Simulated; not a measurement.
## Mn$_{2}$Sn, a database entry at a rescaled volume

```xyz
6
Lattice="2.2256 3.8549 0.0000 -2.2256 3.8549 0.0000 0.0000 0.0000 5.5895" Properties=species:S:1:pos:R:3 pbc="T T T"
Mn    0.0000    0.0000    0.0000
Mn    0.0000    0.0000    2.7947
Sn   -0.0002    2.5701    1.3974
Sn   -0.0002    5.1397    4.1921
Mn   -0.0002    2.5701    4.1921
Mn   -0.0002    5.1397    1.3974
```

Method: PBE, no spin polarisation; PAW, plane waves to 420 eV, 9×9×6 Γ-centred mesh, cold occupations (width 0.0414 eV), atoms fixed.

- Contacts: Sn–Mn at 2.57 Å: least valence density 0.35 e/Å³ and ELF 0.31 there. Mn–Mn at 2.79 Å: least valence density 0.23 e/Å³ and ELF 0.34 there. These are pseudo-fields; inside the PAW spheres they differ from the all-electron ones.
- Electronic structure: It is a metal, with about 21 states/eV a cell as the mean within 0.25 eV of the Fermi level, mostly Mn d (96 %).
- Charges: Bader charges in e: Mn -0.02 to +0.16, Sn -0.14. In the mean Mn gives up most and Sn takes most.
- Formation energy: 0.74 eV an atom against the elements' usual phases (free molecules for gases, crystals otherwise, with no correction for O₂ or N₂), so at this geometry it isn't bound against them. Relaxing would lower it.
- Stress: The pressure is -14.7 GPa (compression positive), so with the atoms held at these fractions the cell would first shrink. The principal stresses -22.8, -10.7, -10.7 GPa differ, so its shape would change too.

Origin: a database entry at a rescaled volume. Caveats: no spin polarisation, so a magnetic state may lie lower; atoms or cell far from equilibrium.

Cost: the run behind this (6 atoms in its input) took 47 s of wall time on one thread (processor not recorded). The program was a development build.
